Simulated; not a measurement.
**CsI with an I vacancy — gradients around a point defect**

Defect: an I vacancy, cell charge +1, 31 atoms; a supercell of CsI (CsCl type, Pm-3m) built from a structure deposited in the COD, with the ions relaxed around the defect (PBE).

Space group Fm-3m (No. 225); a = 18.2668 Å.

```csv
site,Wyckoff,site symmetry,x,y,z
Cs1,32f,.3m,0.3703,0.8703,0.8703
Cs6,32f,.3m,0.6243,0.1243,0.3757
I17,24d,m.mm,0.5000,0.2500,0.2500
I20,8c,-43m,0.7500,0.2500,0.2500
I23,24e,4m.m,0.7396,0.5000,0.5000
I27,4a,m-3m,0.0000,0.5000,0.5000
```

One atom of each set is listed; the run and its k-mesh use a cell of 31 atoms with edges of 12.92, 12.92, 12.92 Å.

The vacancy sits at fractional position (0.5000, 0.0000, 0.0000).

Level of theory: DFT, PBE, plane waves and PAW, scalar-relativistic, 420 eV cutoff, Γ-centred 2×2×2 k-points, Fermi–Dirac smearing 0.01 eV, cell charge +1.

Conventions: |V_zz| ≥ |V_yy| ≥ |V_xx|, η = (V_xx − V_yy)/V_zz, C_Q = eQV_zz/h.

Moments used: Q(133Cs) = -3.430 mb; Q(127I) = -688.2 mb.

Question: List the sites by distance from the defect with their parameters.

Answer: The run is not spin-polarised.

```json
{"site": "Cs1", "atoms alike": "8", "distance (Å)": "4.10", "V_zz (10²¹ V/m²)": "3.53", "η": "0.00", "C_Q (MHz)": "-0.293"}
{"site": "I23", "atoms alike": "6", "distance (Å)": "4.38", "V_zz (10²¹ V/m²)": "4.46", "η": "0.00", "C_Q (MHz)": "-74.3"}
{"site": "I17", "atoms alike": "6", "distance (Å)": "6.46", "V_zz (10²¹ V/m²)": "-1.67", "η": "0.12", "C_Q (MHz)": "27.7"}
{"site": "Cs6", "atoms alike": "8", "distance (Å)": "7.58", "V_zz (10²¹ V/m²)": "0.044", "η": "0.00", "C_Q (MHz)": "-0.004"}
{"site": "I20", "atoms alike": "2", "distance (Å)": "7.91", "V_zz (10²¹ V/m²)": "0.00", "η": "–", "C_Q (MHz)": "0"}
{"site": "I27", "atoms alike": "1", "distance (Å)": "9.13", "V_zz (10²¹ V/m²)": "0.00", "η": "–", "C_Q (MHz)": "0"}
```

In the pure host every site is cubic and has no gradient, so all of these come from the defect and its images; values under about 0.05 can also be noise of the relaxation.

The defect repeats with the cell of 31 atoms, so it feels its images. I17, Cs6, I20 and I27 lie about as near to a second image as to the first, so V_zz and η there (zeros too) aren't those beside a lone defect. A uniform background compensates the cell's charge. Without spin–orbit coupling the gradients at and beside I can be off by some per cent, at some sites by more.

Time and hardware: the run behind this (31 atoms in its input) took 95 s (wall time) on 4 threads of Arm Neoverse V1. Command: `dft run input.yaml --threads 4 --pin off --max-ram 8192MiB --backend cpu --events-out ev --progress --plain --runs-dir out`. The machine was shared with other jobs. The program was a development build.
